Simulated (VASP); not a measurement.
Crystal: SiO2.

```
Si O
1.0
     4.91656    0.00000    0.00000
    -2.45828    4.25786    0.00000
     0.00000    0.00000    5.43163
Si O
3 6
Cartesian
  2.3049 0.0000 3.6211
  1.3058 2.2618 0.0000
  -1.1524 1.9961 1.8105
  3.2409 0.6154 2.4561
  2.7632 2.4989 0.6455
  1.3708 1.1435 4.2666
  0.3049 1.7589 1.1650
  0.7826 3.6424 4.7861
  -1.0875 3.1144 2.9756
```

The cell comes from a database or a generator and needn't be the stable form of this composition.

```yaml
Program: VASP 6.6.1
Task: single point
Functional: PBE
Potentials_or_basis: VASP PAW PBE potentials, release 64 (Si, O)
Cutoff: 520 eV
k_mesh: 6 × 6 × 5
Occupations: fermi-dirac, width 0.05 eV
Spin: no spin polarisation
```

On this cell: pressure 5.7 GPa; largest force 0.280 eV/Å; band gap on the k mesh 5.95 eV, indirect (least direct gap 6.25 eV).

The same run follows on a disturbed copy (atoms moved at random, drawn with an rms of 0.05 Å):

```xyz
9
Lattice="4.9166 0.0000 0.0000 -2.4583 4.2579 0.0000 0.0000 0.0000 5.4316" Properties=species:S:1:pos:R:3 pbc="T T T"
Si    2.2732    0.0035    3.5760
Si    1.3486    2.2648    0.0472
Si   -1.1602    1.9657    1.7911
O     3.2293    0.6210    2.4692
O     2.8115    2.4870    0.6761
O     1.3606    1.0984    4.2637
O     0.3253    1.7765    1.1695
O     0.7752    3.6944    4.7693
O    -1.0632    3.1614    3.0314
```

**Question.** What changes?

**Answer.** The energy moves by +79.4 meV/atom; pressure 7.5 GPa; largest force 6.751 eV/Å; band gap on the k mesh 5.62 eV, indirect (least direct gap 5.82 eV).

Forces on the atoms (eV/Å):
```
Si   2.499  1.387  2.815
Si  -1.162  0.849 -3.378
Si   2.051  1.086  3.090
O    0.885  0.310 -1.198
O   -1.446  0.992 -1.726
O   -0.867  2.539  1.704
O   -0.370 -0.403  0.874
O    1.341 -1.820  1.364
O   -2.931 -4.941 -3.545
```

Stress tensor (GPa, compression positive):
```
12.03  4.07  1.24
 4.07  4.60 -2.06
 1.24 -2.06  5.75
```

Caveats: an odd mesh through Γ misses points on the zone boundary, where band edges often lie.

Timing: of two timed runs behind this (PBE single point; inputs of 9 atoms), the shorter needed 3.1 min of wall time and the longer 11 min, on one MPI rank of Intel Xeon Platinum 8375C (Ice Lake). Launch command: `mpirun -np 1 vasp_std > vasp.out`. The hosts were shared with other jobs.
